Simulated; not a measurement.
## PbS: from pressures at one cell to lattice constants

```yaml
crystal:
  lattice:
    - [0.00000, 2.96500, 2.96500]
    - [2.96500, 0.00000, 2.96500]
    - [2.96500, 2.96500, 0.00000]
  atoms:
    - { symbol: Pb, position: [0.00000, 0.00000, 0.00000] }
    - { symbol: S, position: [0.50000, 0.50000, 0.50000] }
```

The cell is COD entry 9000001, as deposited and not checked against the literature; nothing was relaxed.

Spin–orbit coupling is left out, though it moves levels of the heavy atoms by tenths of an eV or more.

All-electron LAPW, scalar-relativistic.

Sampling and basis: a Γ-centred 8×8×8 k mesh, Fermi–Dirac smearing of 0.01 eV, basis error target 0.5 meV/atom, no spin polarisation.

With PBE, a Birch–Murnaghan fit over five volumes gives V0 = 27.12 Å³/atom, B0 = 52.9 GPa and B0′ = 4.29. At the listed cell (26.07 Å³/atom) the functionals give these pressures:

```csv
functional,P (GPa)
PBE,2.29
LDA,-2.53
PBEsol,-0.80
r²SCAN,1.36
```

Taking the stiffness at this cell, B = B0 + B0′P = 62.7 GPa, to hold for all functionals, estimate each one's zero-pressure volume for this shape.

Murnaghan's form from the cell, V0 = V (1 − B0′P/B)^(−1/B0′), gives LDA 25.11, PBEsol 25.75, r²SCAN 26.67 Å³/atom, against 27.12 for PBE; in length, LDA -2.5 %, PBEsol -1.7 %, r²SCAN -0.6 % from PBE. Each functional's own stiffness differs, by 20 to 30 % at times, and the shifts of volume are uncertain by as much.

A second LDA run at V/V(cell) = 0.96 gives -0.13 GPa. Use both LDA points to improve its estimate.

The mean modulus over that step is −ΔP/Δln V = 59 GPa. A Murnaghan curve with the same B0′ through both points has B0 = 65 GPa and V0 = 24.97 Å³/atom, which replaces the first estimate of 25.11.

Time and hardware: 17 timed runs behind this (inputs of 2 atoms) took 6.8 to 18 s of wall time each (median 8.3 s), on one thread of Intel Xeon Platinum 8488C (Sapphire Rapids), where recorded. Some hosts were shared, and the program was a development build.
